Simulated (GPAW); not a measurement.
The system is HfS2.

```xyz
3
Lattice="3.6397 0.0000 0.0000 -1.8198 3.1520 0.0000 0.0000 0.0000 6.0556" Properties=species:S:1:pos:R:3 pbc="T T T"
Hf    0.0000    0.0000    0.0000
S     0.0000    2.1014    1.4294
S     1.8198    1.0507    4.6262
```

The cell is a database's computed one.

Program: GPAW 26.7.0. Alike in all runs: cell as given; smearing fermi-dirac 0.05 eV.

Q: Order these runs on this cell by their band gap on the k mesh, lowest first.
A. level mBEEF; potentials or basis GPAW PAW data sets (gpaw-data 1.2.1), pw; spin SOC, no magnetisation; k mesh 6 × 6 × 3; cutoff (eV) 600; maxiter 150; band path GMKGALHA,LM,KH; band points 80; spin axis theta (degrees) 54.7; spin axis phi (degrees) 45; mesh quality not flagged
B. level PW91; potentials or basis PAW data sets generated in the run's folder for this functional, pw; spin SOC, no magnetisation; k mesh 6 × 6 × 3; cutoff (eV) 600; maxiter 150; band path GMKGALHA,LM,KH; band points 80; spin axis theta (degrees) 0; spin axis phi (degrees) 0; mesh quality not flagged
C. level PBE0-1/3; potentials or basis GPAW PAW data sets (gpaw-data 1.2.1), pw; spin off; k mesh 4 × 4 × 2; cutoff (eV) 450; maxiter 60; mesh quality coarse

A: B (1.17 eV), A (1.64 eV), C (3.28 eV).

Caveats: some runs use coarse meshes; spin-orbit coupling was added after a scalar SCF, so levels and gaps hold it while energy, forces, pressure and moments don't (some runs); this program's spin-orbit splittings come out too wide for heavy elements (some runs); exact exchange converges slowly with the k mesh, and this mesh is small (some runs); spin-orbit coupling is left out, which moves the levels of the heavy elements (some runs).

A k mesh can miss the band edges.

Runs at the PBE level aren't shown here.

Wall time of the runs with 3 atoms in the input: PW91 band structure, 38 s; mBEEF band structure, 1.9 min; PBE0-1/3 single point, 29 min. They ran on one thread of AMD EPYC 9R45 (Zen 5). Each time covers all that its run computed. The hosts were shared, so the times are rough.
